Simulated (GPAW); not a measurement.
The system is Ag2O.

```
Ag O
1.0
     4.71800    0.00000    0.00000
     0.00000    4.71800    0.00000
     0.00000    0.00000    4.71800
Ag O
4 2
Direct
  0.75000 0.25000 0.75000
  0.75000 0.75000 0.25000
  0.25000 0.75000 0.75000
  0.25000 0.25000 0.25000
  0.50000 0.50000 0.50000
  0.00000 0.00000 0.00000
```

- Program: GPAW 26.7.0
- Task: relaxation of cell and atoms
- Functional: LDA
- Potentials or basis: the program's PAW data sets (release 1.2.1) made for this functional
- Cutoff: 800 eV
- Basis: pw
- k mesh: 5 × 5 × 5
- Occupations: fermi-dirac, width 0.05 eV
- Spin: no spin polarisation

At the start: pressure -4.9 GPa; volume 17.50 Å³/atom.

Task: How do energy, volume and symmetry change on relaxing?

Result: Over 4 steps the energy falls by 15.1 meV/atom and the volume is 16.56 Å³/atom (-5.4 %); space group Pn-3m (No. 224, to 0.05 Å).

The path:
```
step  energy change (eV)  largest force (eV/Å)  pressure (GPa)  volume (Å³)
   1              0.0000                0.0000           -4.93       105.02
   2             -0.0119                0.0000           -4.63       104.62
   3             -0.0897                0.0000            0.50        98.85
   4             -0.0907                0.0000           -0.04        99.38
```

Final structure:
```yaml
crystal:
  lattice:
    - [4.63194, 0.00000, 0.00000]
    - [0.00000, 4.63194, 0.00000]
    - [0.00000, 0.00000, 4.63194]
  atoms:
    - { symbol: Ag, position: [0.75000, 0.25000, 0.75000] }
    - { symbol: Ag, position: [0.75000, 0.75000, 0.25000] }
    - { symbol: Ag, position: [0.25000, 0.75000, 0.75000] }
    - { symbol: Ag, position: [0.25000, 0.25000, 0.25000] }
    - { symbol: O, position: [0.50000, 0.50000, 0.50000] }
    - { symbol: O, position: [0.00000, 0.00000, 0.00000] }
```

Caveat: the real-space grid changes only in steps as the cell moves.

Timing: the LDA cell relaxation behind this (6 atoms in its input) took 3.2 min (wall time) on one thread of Arm Neoverse V2. The host was shared with other jobs, which can slow a run.
